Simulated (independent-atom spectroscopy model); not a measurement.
# Ion backscattering of AgP₂

Material: AgP₂, density 5.01 g/cm³ (from a cell in the Crystallography Open Database). Simulated ion backscattering from a thin film (Rutherford cross sections with L'Ecuyer screening, mean atomic weights, no energy loss or resonances); ideal resolution, and atoms about as light as the ion give no peak.

Conditions: 0.2 MeV ¹H ions, scattering angle 170°.

```
energy (keV)  assignment  relative intensity  kinematic factor  cross section (b/sr)
       175.8           P                21.0            0.8789                  7.32
       192.7          Ag               100.0            0.9636                  69.6
```

**Question.** How do the shares of the listed intensity compare with the atomic fractions?

**Answer.** Ag: 82.6 % of the intensity, 33.3 % of the atoms; P: 17.4 % of the intensity, 66.7 % of the atoms. The Rutherford cross section grows roughly as Z².
